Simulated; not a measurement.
# Ideal shear of a crystal plane in TiO2

Method: DFT PBEsol, scalar-relativistic, plane waves, PAW. Cutoff 420 eV, Γ-centred 7×7×3 k-points, Gaussian smearing of 0.05 eV. No spin polarisation. Energies are free energies at this smearing, counted from the undisturbed cell; pressure is positive in compression.

Zero of the scan (relaxed at this level):

```yaml
crystal:
  lattice:
    - [-3.77067, 0.00000, 0.00000]
    - [0.00000, -3.77067, 0.00000]
    - [0.00000, 0.00000, 9.54634]
  atoms:
    - { symbol: Ti, position: [0.00000, 0.00000, 0.87500] }
    - { symbol: Ti, position: [0.50000, 0.50000, 0.37500] }
    - { symbol: Ti, position: [0.50000, 0.00000, 0.62500] }
    - { symbol: Ti, position: [0.00000, 0.50000, 0.12500] }
    - { symbol: O, position: [0.50000, 0.50000, 0.58262] }
    - { symbol: O, position: [0.00000, 0.00000, 0.08262] }
    - { symbol: O, position: [0.50000, 0.00000, 0.83262] }
    - { symbol: O, position: [0.00000, 0.50000, 0.33262] }
    - { symbol: O, position: [0.50000, 0.00000, 0.41738] }
    - { symbol: O, position: [0.00000, 0.50000, 0.91738] }
    - { symbol: O, position: [0.50000, 0.50000, 0.16738] }
    - { symbol: O, position: [0.00000, 0.00000, 0.66738] }
```

The cut lies on the cell's a–b face, a (0 0 1) plane (indices in the standard cell, whose axes needn't be the Cartesian ones shown) of area 14.22 Å², between layers 1.58 Å apart. Vector c is tilted by f times 1·a − 1·b (length 5.333 Å) with the atoms' Cartesian places fixed: one unrelaxed fault a cell. The traction is dγ/du, the slope of γ against the slip u in Å. Some rows repeat others by symmetry and weren't run.

```csv
f,γ (mJ/m²),traction (GPa)
0.0000,0,0.0
0.0833,545,23.4
0.1667,1848,31.4
0.2500,3049,21.1
0.3333,3694,8.0
0.4167,3792,-2.3
0.5000,3692,0.0
0.5833,3792,2.3
0.6667,3694,-8.0
0.7500,3049,-21.1
0.8333,1848,-31.4
0.9167,545,-23.4
```

Question: Read off the first barrier and the stress needed to climb it, and compare with Frenkel's sinusoid.

Answer: The traction changes sign between f = 0.333 and 0.417, so by linear interpolation the first maximum lies at f = 0.398, a slip of 2.12 Å, with γ ≈ 3807 mJ/m², which stands in for the unstable fault energy γ_us, and the steepest sampled slope before it is 31.4 GPa. A sinusoid γ = γ_us sin²(πu/λ) with its maximum there has λ = 4.24 Å and a largest slope πγ_us/λ = 28.2 GPa (1 mJ/m² per Å = 0.01 GPa). The stand-in is too high: the stress and forces give a traction of 19.9 GPa across the line at this point, so it is no saddle, and slip that bends off the line crosses lower.

Question: Is there a metastable fault on this line?

Answer: The samples dip to a local minimum of 3692 mJ/m² at f = 0.500. If it survives relaxation and slip across the line, it is a planar fault that lets a dislocation split into partials, more widely the lower its energy (an antiphase boundary, where the slip puts unlike atoms in each other's places).

The cut is rigid; relaxing the faces lowers these energies and usually the stresses.

Cost: 7 runs of about 4.2 core-minutes in all, on Intel Xeon Platinum 8259CL (Skylake/Cascade Lake) (shared hosts).